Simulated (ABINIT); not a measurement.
# MnBr2 (P-3m1) in ABINIT: equation of state

Aim: energy against volume of MnBr2 in PBEsol, for its equilibrium volume and stiffness.

Everything below comes from runs of ABINIT 10.8.3 (patched build). Logs are shortened: lines on timing, memory, paths and dates and some standing lists are left out, and cuts for length are marked. The log counts tension as positive stress, the text compression.

### 1 The structure

Symmetry: P-3m1, No. 164, trigonal system. The conventional cell has a = 3.820 Å, b = 3.820 Å, c = 6.190 Å, α = 90.00°, β = 90.00°, γ = 120.00°. Br (site symmetry 3m) has 3 Mn at 2.69 Å as nearest neighbours. Mn (site symmetry -3m) is surrounded by 6 Br at 2.69 Å.

### 2 Equation of state, PBEsol, collinear spin, ferromagnetic start

The input, run.abi:

```
# Datasets: one volume each
ndtset 7
scalecart1 3*0.9795861087
scalecart2 3*0.9864848297
scalecart3 3*0.9932883884
scalecart4 3*1.0000000000
scalecart5 3*1.0066227096
scalecart6 3*1.0131594038
scalecart7 3*1.0196128224

# Pseudopotentials
pp_dirpath "./"
pseudos "Br.GGA_PBE-JTH.xml, Mn.GGA_PBE-JTH.xml"

# Structure
acell 3.82 3.82 6.19 Angstrom
rprim
     1.0000000000     0.0000000000     0.0000000000
    -0.5000000000     0.8660254038     0.0000000000
     0.0000000000     0.0000000000     1.0000000000
ntypat 2
znucl 35 25
natom 3
typat 1 1 2
xred
     0.6666666667     0.3333333333     0.7500000000
     0.3333333333     0.6666666667     0.2500000000
     0.0000000000     0.0000000000     0.0000000000

# Plane-wave basis
ecut 26.0
pawecutdg 48.0
pawxcdev 0

# k points
kptopt 1
ngkpt 8 8 5
nshiftk 1
shiftk 0.0 0.0 0.0

# Exchange and correlation
ixc -116133

# Bands and occupations
nband 20
occopt 3
tsmear 0.05 eV

# Spin
nsppol 2
spinat
     0.0000000000     0.0000000000     0.0000000000
     0.0000000000     0.0000000000     0.0000000000
     0.0000000000     0.0000000000     4.0000000000

# SCF cycle
nstep 100
tolvrs 1.0e-9

# Output
iomode 3
prtwf 0
prtden 0
prteig 0
prtebands 0
```

Potentials or basis: JTH PAW PBE v2.0.

Command:

```
mpirun --bind-to none -np 4 abinit run.abi > log 2>&1
```

run.abo:

```text
.Version 10.8.3 of ABINIT
 DATASET    1 : space group P-3 m 1 (#164); Bravais hP (primitive hexag.)
================================================================================
 Values of the parameters that define the memory need for DATASET  1.
     intxc =       0    ionmov =       0      iscf =      17    lmnmax =      18
     lnmax =       6     mgfft =      54  mpssoang =       3    mqgrid =    3574
     natom =       3  nloc_mem =       2    nspden =       2   nspinor =       1
    nsppol =       2      nsym =      12    n1xccc =       1    ntypat =       2
    occopt =       3   xclevel =       2
       mpw =        3162          nfft =       69984          nkpt =          40
Pmy_natom=         1
 PAW method is used; the additional fine FFT grid is defined by:
   mgfftf=        72    nfftf =    165888
================================================================================
================================================================================
[... 77 lines left out ...]
================================================================================
 Values of the parameters that define the memory need for DATASET  7.
     intxc =       0    ionmov =       0      iscf =      17    lmnmax =      18
     lnmax =       6     mgfft =      60  mpssoang =       3    mqgrid =    3720
     natom =       3  nloc_mem =       2    nspden =       2   nspinor =       1
    nsppol =       2      nsym =      12    n1xccc =       1    ntypat =       2
    occopt =       3   xclevel =       2
       mpw =        3586          nfft =       77760          nkpt =          40
Pmy_natom=         1
 PAW method is used; the additional fine FFT grid is defined by:
   mgfftf=        80    nfftf =    184320
================================================================================
================================================================================

--------------------------------------------------------------------------------
------------- Echo of variables that govern the present computation ------------
--------------------------------------------------------------------------------
 -outvars: echo values of preprocessed input variables --------
            acell      7.2187538010E+00  7.2187538010E+00  1.1697404719E+01 Bohr
              amu      7.99040000E+01  5.49380500E+01
             ecut      2.60000000E+01 Hartree
              ixc     -116133
           jdtset        1    2    3    4    5    6    7
         kptrlatt        8    0    0      0    8    0      0    0    5
          kptrlen1     5.65711276E+01
          kptrlen2     5.69695289E+01
          kptrlen3     5.73624346E+01
          kptrlen4     5.77500304E+01
          kptrlen5     5.81324921E+01
          kptrlen6     5.85099864E+01
          kptrlen7     5.88826715E+01
            natom           3
            nband          20
           ndtset           7
            ngfft1         36      36      54
            ngfft2         36      36      54
            ngfft3         36      36      54
            ngfft4         36      36      54
            ngfft5         36      36      60
            ngfft6         36      36      60
            ngfft7         36      36      60
          ngfftdg1         48      48      72
          ngfftdg2         48      48      72
          ngfftdg3         48      48      75
          ngfftdg4         48      48      75
          ngfftdg5         48      48      75
          ngfftdg6         48      48      75
          ngfftdg7         48      48      80
             nkpt          40
           nspden           2
           nsppol           2
            nstep         100
             nsym          12
           ntypat           2
           occopt           3
        pawecutdg      4.80000000E+01 Hartree
         pawxcdev           0
           prtden           0
        prtebands           0
           prteig           0
            prtwf           0
            rprim1     9.7958610870E-01  0.0000000000E+00  0.0000000000E+00
                      -4.8979305435E-01  8.4834645534E-01  0.0000000000E+00
                       0.0000000000E+00  0.0000000000E+00  9.7958610870E-01
            rprim2     9.8648482970E-01  0.0000000000E+00  0.0000000000E+00
                      -4.9324241485E-01  8.5432092298E-01  0.0000000000E+00
                       0.0000000000E+00  0.0000000000E+00  9.8648482970E-01
            rprim3     9.9328838840E-01  0.0000000000E+00  0.0000000000E+00
                      -4.9664419420E-01  8.6021297765E-01  0.0000000000E+00
                       0.0000000000E+00  0.0000000000E+00  9.9328838840E-01
            rprim4     1.0000000000E+00  0.0000000000E+00  0.0000000000E+00
                      -5.0000000000E-01  8.6602540380E-01  0.0000000000E+00
                       0.0000000000E+00  0.0000000000E+00  1.0000000000E+00
            rprim5     1.0066227096E+00  0.0000000000E+00  0.0000000000E+00
                      -5.0331135480E-01  8.7176083856E-01  0.0000000000E+00
                       0.0000000000E+00  0.0000000000E+00  1.0066227096E+00
            rprim6     1.0131594038E+00  0.0000000000E+00  0.0000000000E+00
                      -5.0657970190E-01  8.7742178179E-01  0.0000000000E+00
                       0.0000000000E+00  0.0000000000E+00  1.0131594038E+00
            rprim7     1.0196128224E+00  0.0000000000E+00  0.0000000000E+00
                      -5.0980641120E-01  8.8301060624E-01  0.0000000000E+00
                       0.0000000000E+00  0.0000000000E+00  1.0196128224E+00
          spgroup         164
           spinat      0.0000000000E+00  0.0000000000E+00  0.0000000000E+00
                       0.0000000000E+00  0.0000000000E+00  0.0000000000E+00
                       0.0000000000E+00  0.0000000000E+00  4.0000000000E+00
           tolvrs      1.00000000E-09
           tsmear      1.83746611E-03 Hartree
            typat      1  1  2
           useylm           1
           xangst1     1.8710094676E+00  1.0802278198E+00  4.5477285096E+00
                      -3.8257711208E-16  2.1604556396E+00  1.5159095032E+00
                       0.0000000000E+00  0.0000000000E+00  0.0000000000E+00
           xangst2     1.8841860247E+00  1.0878353086E+00  4.5797558219E+00
                       3.5308598820E-17  2.1756706172E+00  1.5265852740E+00
                       0.0000000000E+00  0.0000000000E+00  0.0000000000E+00
           xangst3     1.8971808218E+00  1.0953378582E+00  4.6113413431E+00
                      -3.8354564674E-16  2.1906757164E+00  1.5371137810E+00
                       0.0000000000E+00  0.0000000000E+00  0.0000000000E+00
           xangst4     1.9100000000E+00  1.1027390142E+00  4.6425000000E+00
                      -3.8402005164E-16  2.2054780283E+00  1.5475000000E+00
                       0.0000000000E+00  0.0000000000E+00  0.0000000000E+00
           xangst5     1.9226493753E+00  1.1100421344E+00  4.6732459293E+00
                      -3.8448817256E-16  2.2200842689E+00  1.5577486431E+00
                       0.0000000000E+00  0.0000000000E+00  0.0000000000E+00
           xangst6     1.9351344613E+00  1.1172504021E+00  4.7035925321E+00
                       4.4735953371E-17  2.2345008043E+00  1.5678641774E+00
[... 10 lines left out ...]
            xcart3     3.5851521646E+00  2.0698885674E+00  8.7141722116E+00
                      -7.2479622913E-16  4.1397771347E+00  2.9047240705E+00
                       0.0000000000E+00  0.0000000000E+00  0.0000000000E+00
            xcart4     3.6093769005E+00  2.0838747251E+00  8.7730535395E+00
                      -7.2569272445E-16  4.1677494503E+00  2.9243511798E+00
                       0.0000000000E+00  0.0000000000E+00  0.0000000000E+00
            xcart5     3.6332807555E+00  2.0976756223E+00  8.8311549254E+00
                      -7.2657734479E-16  4.1953512446E+00  2.9437183085E+00
                       0.0000000000E+00  0.0000000000E+00  0.0000000000E+00
            xcart6     3.6568741486E+00  2.1112972741E+00  8.8885016936E+00
                       8.4538699852E-17  4.2225945482E+00  2.9628338979E+00
                       0.0000000000E+00  0.0000000000E+00  0.0000000000E+00
            xcart7     3.6801669686E+00  2.1247453900E+00  8.9451178805E+00
                      -2.0721073586E-16  4.2494907801E+00  2.9817059602E+00
                       0.0000000000E+00  0.0000000000E+00  0.0000000000E+00
             xred      6.6666666667E-01  3.3333333333E-01  7.5000000000E-01
                       3.3333333333E-01  6.6666666667E-01  2.5000000000E-01
                       0.0000000000E+00  0.0000000000E+00  0.0000000000E+00
            znucl       35.00000   25.00000

================================================================================

 chkinp: Checking input parameters for consistency, jdtset=   1.

 chkinp: Checking input parameters for consistency, jdtset=   2.
[... 48 lines left out ...]
- pspini: atom type   2  psp file is ./Mn.GGA_PBE-JTH.xml
 Pseudopotential format is: paw10
 basis_size (lnmax)=  6 (lmn_size= 18), orbitals=   0   0   1   1   2   2
 Spheres core radius: rc_sph= 2.11191681
 Shapefunction is SIN type: shapef(r)=[sin(pi*r/rshp)/(pi*r/rshp)]**2
 Radius for shape functions =  1.80270168
 Compensation charge density is not taken into account in XC energy/potential

   2.60376424E+03                                ecore*ucvol(ha*bohr**3)
--------------------------------------------------------------------------------

================================================================================

--- !BeginCycle
iteration_state: {dtset: 1, }
solver: {iscf: 17, nstep: 100, nline: 4, wfoptalg: 10, }
tolerances: {tolvrs: 1.00E-09, }
...
[... 1582 lines left out ...]
-Cartesian components of stress tensor (GPa)         [Pressure= -3.4037E+00 GPa]
- sigma(1 1)=  3.38494467E+00  sigma(3 2)=  0.00000000E+00
- sigma(2 2)=  3.38494466E+00  sigma(3 1)=  0.00000000E+00
- sigma(3 3)=  3.44130436E+00  sigma(2 1)=  0.00000000E+00

== END DATASET(S) ==============================================================
================================================================================

 -outvars: echo values of variables after computation  --------
            acell      7.2187538010E+00  7.2187538010E+00  1.1697404719E+01 Bohr
           etotal1    -1.3201778146E+02
           etotal2    -1.3201816841E+02
           etotal3    -1.3201817067E+02
           etotal4    -1.3201784868E+02
           etotal5    -1.3201722768E+02
           etotal6    -1.3201633761E+02
           etotal7    -1.3201523156E+02
            fcart1    -7.6156027686E-29 -1.3190610925E-28  5.5377408664E-04
                       1.5231205537E-28  3.5174962467E-28 -5.5377408664E-04
                      -7.6156027686E-29 -2.1984351542E-28 -0.0000000000E+00
            fcart2     1.5124690126E-28  2.9107479718E-29  3.0434108134E-03
                      -1.5124690126E-28 -1.4553739859E-28 -3.0434108134E-03
                      -0.0000000000E+00  1.1642991887E-28 -0.0000000000E+00
            fcart3     3.0042186212E-28 -2.3126485728E-28  5.3390991853E-03
                      -1.5021093106E-28  2.0235675012E-28 -5.3390991853E-03
                      -1.5021093106E-28  2.8908107160E-29  2.8912057933E-19
            fcart4    -4.9734257877E-29 -1.1485634869E-28  7.4537988784E-03
[... 52 lines left out ...]
           xangst3     1.8971808218E+00  1.0953378582E+00  4.6113413431E+00
                      -3.8354564674E-16  2.1906757164E+00  1.5371137810E+00
                       0.0000000000E+00  0.0000000000E+00  0.0000000000E+00
           xangst4     1.9100000000E+00  1.1027390142E+00  4.6425000000E+00
                      -3.8402005164E-16  2.2054780283E+00  1.5475000000E+00
                       0.0000000000E+00  0.0000000000E+00  0.0000000000E+00
           xangst5     1.9226493753E+00  1.1100421344E+00  4.6732459293E+00
                      -3.8448817256E-16  2.2200842689E+00  1.5577486431E+00
                       0.0000000000E+00  0.0000000000E+00  0.0000000000E+00
           xangst6     1.9351344613E+00  1.1172504021E+00  4.7035925321E+00
                       4.4735953371E-17  2.2345008043E+00  1.5678641774E+00
                       0.0000000000E+00  0.0000000000E+00  0.0000000000E+00
           xangst7     1.9474604908E+00  1.1243668386E+00  4.7335525280E+00
                      -1.0965119920E-16  2.2487336772E+00  1.5778508427E+00
                       0.0000000000E+00  0.0000000000E+00  0.0000000000E+00
             xred      6.6666666667E-01  3.3333333333E-01  7.5000000000E-01
                       3.3333333333E-01  6.6666666667E-01  2.5000000000E-01
                       0.0000000000E+00  0.0000000000E+00  0.0000000000E+00
 Calculation completed.
```

It took 12 min on 4 MPI ranks of Arm Neoverse V1, shared host; peak memory 0.96 GiB.

What came out:

```
Equilibrium volume                        : 25.30 Å³/atom
Bulk modulus at fixed shape and positions : 48 GPa
Pressure derivative of the bulk modulus   : 5.1
```

Energy against volume, from the lowest point:
```
volume (Å³/atom)  energy (meV/atom)
          24.511               3.53
          25.032               0.02
          25.554               0.00
          26.075               2.92
          26.597               8.55
          27.118              16.63
          27.640              26.66
```

Caveat: pressures at fixed basis lie under the slope of the energies; the cell was scaled at fixed shape and fractional positions, which overstates the stiffness of a crystal with free parameters, most of all of layers and chains; the PAW data sets were made with another functional, which shifts forces and pressure a little; this functional lacks dispersion, which binds the layers, so the pressure and a relaxed spacing across them are unreliable.
